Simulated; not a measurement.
**Epitaxial strain in NbB2: moduli and critical thickness**

These are results of an electronic-structure code, DFT PBE, scalar-relativistic, plane waves, PAW, not measurements. Run with 420 eV cutoff, 15×15×12 k-mesh, Gaussian smearing of 0.10 eV, no spin polarisation.

Reference structure (relaxed):

```
Nb B
1.0
     3.10814    0.00000    0.00000
    -1.55407    2.69173    0.00000
     0.00000    0.00000    3.32896
Nb B
1 2
Cartesian
  0.0000 0.0000 0.0000
  0.0000 1.7945 1.6645
  1.5541 0.8972 1.6645
```

The a-b plane is strained alike in both directions, as on a substrate, while c and the atoms relax within the symmetry that the strain leaves. Stress is positive in compression; energies are free energies at the smearing used, per atom. In a metal the modulus and the response of c depend on the k mesh and the smearing, and in simple metals such as Al they can be off by tens of per cent.

| strain (%) | c (Å) | σ in plane (GPa) | ΔE (meV/atom) |
| --- | --- | --- | --- |
| -4.5 | 3.4996 | 24.13 | 63.50 |
| -3.0 | 3.4358 | 15.93 | 28.79 |
| -1.5 | 3.3733 | 8.54 | 7.50 |
| +0.0 | 3.3290 | -0.02 | 0.00 |
| +1.5 | 3.2869 | -7.80 | 7.03 |
| +3.0 | 3.2513 | -15.36 | 27.19 |
| +4.5 | 3.2215 | -22.63 | 60.58 |

Question: Get the biaxial modulus twice, from the stresses and from the energies of the innermost pair.

Answer: From stress: M = −Δσ/Δε = (8.54 − (-7.80)) / 0.030 = 545 GPa. Two in-plane directions each store σε/2, so the energy density is Mε²: M = (mean ΔE)/(V ε²) = 7.26 meV / (9.284 Å³ × 0.015²) × 0.16022 GPa Å³/meV = 557 GPa. The two differ by 2 %: energies of a few meV carry noise.

Question: How well does Mε², with M from the stresses, predict the outermost points?

Answer: 63.9 meV predicted against 63.5 computed at -4.5 %; 63.9 meV predicted against 60.6 computed at +4.5 %. The departures hold terms beyond second order and the noise of the energies.

Question: How does c respond, and up to what thickness can a film with 1 % or 2 % misfit stay coherent on a thick substrate?

Answer: c answers with ε_c = −0.86 ε. In an isotropic solid that ratio is 2ν/(1 − ν), so ν = r/(2 + r) = 0.30. A film of thickness h stores Mε²h per area, 54.5 mJ/m² per nm at 1 %. The Matthews–Blakeslee balance for pure edge misfit dislocations, h = b/(8πf(1 + ν)) × (ln(h/b) + 1), with b taken as the in-plane vector a = 3.11 Å, solved by iteration, gives 3.1 nm at f = 1 % and 1.1 nm at 2 %. This is an isotropic estimate in which the moduli cancel; the real Burgers vector, glide system, anisotropy and slow kinetics can shift it by a factor of a few, mostly upward.

Wall-clock times with 3 atoms in the input, where recorded: PBE single point, 3.1 s; PBE cell relaxation (6 runs), 12 to 20 s each. They ran on one thread (processor not recorded). Launch command of the longest: `dft run input.yaml --threads 1 --pin off --max-ram 1331MiB --backend cpu --events-out ev --progress --plain --runs-dir out`. This isn't a like-for-like benchmark. The program was a development build.
